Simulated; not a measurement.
# Relaxing Al2Ga7N8

Method: DFT PBE, scalar-relativistic, plane waves, PAW. Settings: 420 eV cutoff, 2×2×2 k-mesh, Gaussian smearing of 0.02 eV, collinear spin.

What was changed: Ga interstitial, charge +0, atoms relaxed.

With moments and this functional the run may sit in a state above the lowest one. The starting moments weren't kept.

In a supercell of 17 atoms the defect feels its periodic images.

Command:

```bash
dft run input.yaml --threads 4 --pin off --max-ram 10240MiB --backend cpu --events-out ev --progress --plain --runs-dir out
```

Input:

```yaml
crystal:
  lattice:
    - [-4.5114331986, 4.5114331986, 0.0]
    - [0.0, 4.5114331986, -4.5114331986]
    - [-4.5114331986, 0.0, -4.5114331986]
  atoms:
    - { symbol: Al, position: [0.5, 0.5, 0.5] }
    - { symbol: Al, position: [0.0, 0.0, 0.0] }
    - { symbol: Ga, position: [0.0, 0.5, 0.5] }
    - { symbol: Ga, position: [0.5, 0.0, 0.0] }
    - { symbol: Ga, position: [0.0, 0.0, 0.5] }
    - { symbol: Ga, position: [0.5, 0.5, 0.0] }
    - { symbol: Ga, position: [0.0, 0.5, 0.0] }
    - { symbol: Ga, position: [0.5, 0.0, 0.5] }
    - { symbol: "N", position: [0.6221280822, 0.1336157533, 0.6221280822] }
    - { symbol: "N", position: [0.1221280822, 0.6336157533, 0.1221280822] }
    - { symbol: "N", position: [0.6221280822, 0.6221280822, 0.6221280822] }
    - { symbol: "N", position: [0.1221280822, 0.1221280822, 0.1221280822] }
    - { symbol: "N", position: [0.1336157533, 0.6221280822, 0.6221280822] }
    - { symbol: "N", position: [0.6336157533, 0.1221280822, 0.1221280822] }
    - { symbol: "N", position: [0.6221280822, 0.6221280822, 0.1336157533] }
    - { symbol: "N", position: [0.1221280822, 0.1221280822, 0.6336157533] }
    - { symbol: Ga, position: [0.3405073737, 0.9137902606, 0.3737333961], spin: 1.0 }
basis:
  ecutwfc: 420
  xc_grid: 2
kpoints:
  mp_grid: { grid: [2, 2, 2], shift: [0.0, 0.0, 0.0] }
hamiltonian:
  xc: pbe
scf:
  occupations: { method: gaussian, width: 0.02 }
output:
  forces: true
  stress: false
  eigenvalues: true
  populations: true
magnetization:
  spin_polarized: true
relax:
  adjacent_minimum: "off"
  f_tol: 0.02
  max_steps: 60
```

F is the free energy.

At step 12 the energy rises: a step can overshoot before the optimiser corrects it.

Steps (first and last ten):

```csv
step,F − F(1) (eV),largest force component (eV/Å)
1,0.0000,11.866
2,-4.0882,3.039
3,-4.7951,0.964
4,-5.0807,1.083
5,-5.5570,0.672
6,-5.7149,1.021
7,-5.9300,0.619
8,-5.9682,0.378
9,-5.9829,0.372
10,-5.9926,0.409
21,-6.3792,1.207
22,-6.5254,0.589
23,-6.5971,0.260
24,-6.6155,0.172
25,-6.5972,0.251
26,-6.6160,0.251
27,-6.6202,0.166
28,-6.6245,0.055
29,-6.6254,0.037
30,-6.6255,0.010
```

Relaxed structure:

```xyz
17
Lattice="-4.5114 4.5114 0.0000 0.0000 4.5114 -4.5114 -4.5114 0.0000 -4.5114" Properties=species:S:1:pos:R:3 pbc="T T T"
Al   -4.4639    4.4213   -4.4800
Al   -0.1865   -0.0987    0.0228
Ga   -2.2716    2.1333   -4.6785
Ga   -2.2125    2.2074    0.2044
Ga   -2.2713   -0.2888   -2.2563
Ga   -2.2125    4.5942   -2.1826
Ga   -0.0096    2.1603   -2.2297
Ga   -4.9212    2.6437   -1.7461
N    -5.5313    3.3341   -3.4345
N    -1.2486    3.2580   -3.2799
N    -5.5315    5.4669   -5.5672
N    -1.2485    1.1101   -1.1318
N    -3.4994    3.2899   -5.6114
N    -3.2252    3.5404   -0.8495
N    -3.4160    5.5500   -3.3513
N    -3.3308    0.8238   -3.5659
Ga   -2.7561    6.6271   -6.7855
```

The run converged. Time: 3.7 min on 4 threads of Arm Neoverse V1, on a shared host, peak memory 1.2 GiB.